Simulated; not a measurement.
## Gradients around a point defect in SiS2 with Ge replacing Si

Defect: Ge replacing Si, neutral cell, 36 atoms; a supercell of SiS2 (space group Ibam) built from a COD entry, with all atoms left at the host's positions.

```
CELL_PARAMETERS angstrom
-2.78200 4.77250 8.32800
5.56400 -9.54500 0.00000
5.56400 9.54500 -5.55200
ATOMIC_POSITIONS crystal
Ge 0.50000 0.25000 0.00000
Si 0.50000 0.25000 0.50000
Si 0.83333 0.91667 0.00000
Si 0.83333 0.91667 0.50000
Si 0.16667 0.58333 0.00000
Si 0.16667 0.58333 0.50000
Si 0.16667 0.08333 0.00000
Si 0.16667 0.08333 0.50000
Si 0.50000 0.75000 0.00000
Si 0.50000 0.75000 0.50000
Si 0.83333 0.41667 0.00000
Si 0.83333 0.41667 0.50000
S 0.10900 0.09980 0.16350
S 0.10900 0.09980 0.66350
S 0.44233 0.76647 0.16350
S 0.44233 0.76647 0.66350
S 0.77567 0.43313 0.16350
S 0.77567 0.43313 0.66350
S 0.55767 0.23353 0.33650
S 0.55767 0.23353 0.83650
S 0.89100 0.90020 0.33650
S 0.89100 0.90020 0.83650
S 0.22433 0.56687 0.33650
S 0.22433 0.56687 0.83650
S 0.30313 0.98807 0.45470
S 0.30313 0.98807 0.95470
S 0.63647 0.65473 0.45470
S 0.63647 0.65473 0.95470
S 0.96980 0.32140 0.45470
S 0.96980 0.32140 0.95470
S 0.36353 0.34527 0.04530
S 0.36353 0.34527 0.54530
S 0.69687 0.01193 0.04530
S 0.69687 0.01193 0.54530
S 0.03020 0.67860 0.04530
S 0.03020 0.67860 0.54530
```

Sites (sets of like atoms) are named by element and the number of their first atom in this list.

The defect sits at fractional position (0.5000, 0.2500, 0.0000).

Method: Kohn–Sham DFT, PBE, plane waves and PAW, scalar-relativistic, 420 eV cutoff, Γ-centred 3×3×2 k-points, Fermi–Dirac smearing 0.01 eV.

C_Q = eQV_zz/h, which is 24.18 MHz for Q = 1 b and V_zz = 10²¹ V/m²; η = (V_xx − V_yy)/V_zz.

Moments used: Q(73Ge) = -196.0 mb; Q(33S) = -69.40 mb. A dash for C_Q marks nuclei without such a moment.

The last gradient column comes from a run on the pure host: its own cell of 6 atoms at the same lattice, PBE, 8×8×8 k-points, atoms as given. Small differences can come from the two k-meshes. The host run has forces up to 0.3 eV/Å, so its positions are off equilibrium and its gradients hang on them.

Task: What gradients do the nuclei at and around the defect feel?

Result: The run is not spin-polarised.

```json
{"site": "Ge", "atoms alike": "1", "distance (Å)": "0.00", "V_zz (10²¹ V/m²)": "-1.28", "η": "0.46", "C_Q (MHz)": "6.06", "V_zz (η) in the pure host": "Si -0.52 (0.43)"}
{"site": "S17", "atoms alike": "4", "distance (Å)": "2.13", "V_zz (10²¹ V/m²)": "-14.10", "η": "0.65", "C_Q (MHz)": "23.7", "V_zz (η) in the pure host": "-12.84 (0.67)"}
{"site": "Si7", "atoms alike": "1", "distance (Å)": "2.78", "V_zz (10²¹ V/m²)": "-0.63", "η": "0.47", "C_Q (MHz)": "–", "V_zz (η) in the pure host": "-0.52 (0.43)"}
{"site": "Si11", "atoms alike": "1", "distance (Å)": "2.78", "V_zz (10²¹ V/m²)": "-0.63", "η": "0.48", "C_Q (MHz)": "–", "V_zz (η) in the pure host": "-0.52 (0.43)"}
{"site": "S14", "atoms alike": "4", "distance (Å)": "4.22", "V_zz (10²¹ V/m²)": "-12.84", "η": "0.67", "C_Q (MHz)": "21.5", "V_zz (η) in the pure host": "-12.84 (0.67)"}
{"site": "S13", "atoms alike": "4", "distance (Å)": "4.47", "V_zz (10²¹ V/m²)": "-12.77", "η": "0.67", "C_Q (MHz)": "21.4", "V_zz (η) in the pure host": "-12.84 (0.67)"}
{"site": "Si10", "atoms alike": "1", "distance (Å)": "6.22", "V_zz (10²¹ V/m²)": "-0.52", "η": "0.43", "C_Q (MHz)": "–", "V_zz (η) in the pure host": "-0.52 (0.43)"}
{"site": "S29", "atoms alike": "2", "distance (Å)": "6.27", "V_zz (10²¹ V/m²)": "-12.85", "η": "0.67", "C_Q (MHz)": "21.6", "V_zz (η) in the pure host": "-12.84 (0.67)"}
```

The nearest sites are listed, then the nearest (where missing) and the farthest of each element: 8 of 18 sites, with |V_zz| up to 12.85 on the others.

Against the pure host, among the host's own atoms, the gradient tensor moves most on S17 at 2.13 Å, by 1.51 along its most changed direction (V_zz from -12.84 to -14.10); on S29, the farthest listed (6.27 Å), it moves by 0.01.

The impurity has 4 S at 2.13 Å.

The defect repeats with the cell of 36 atoms, so it feels its images. Si10 and S29 lie about as near to a second image as to the first, so V_zz and η there (zeros too) aren't those beside a lone defect. The shape of the repeated cell lowers the symmetry of the defect's site from 222 to 1, so η and the spread among like neighbours partly reflect the cell. The neighbours have not yet relaxed around the defect (largest force 1.8 eV/Å), and relaxing can change the values around it severalfold.

Hardware: 1 thread of Arm Neoverse V1 (aarch64; 8 cores open to the job, memory cap 3.0 GiB, no GPU), a shared host with a load of 0.3 a core. Wall time 3.7 min, CPU time 3.7 min, peak memory 1.7 GiB.
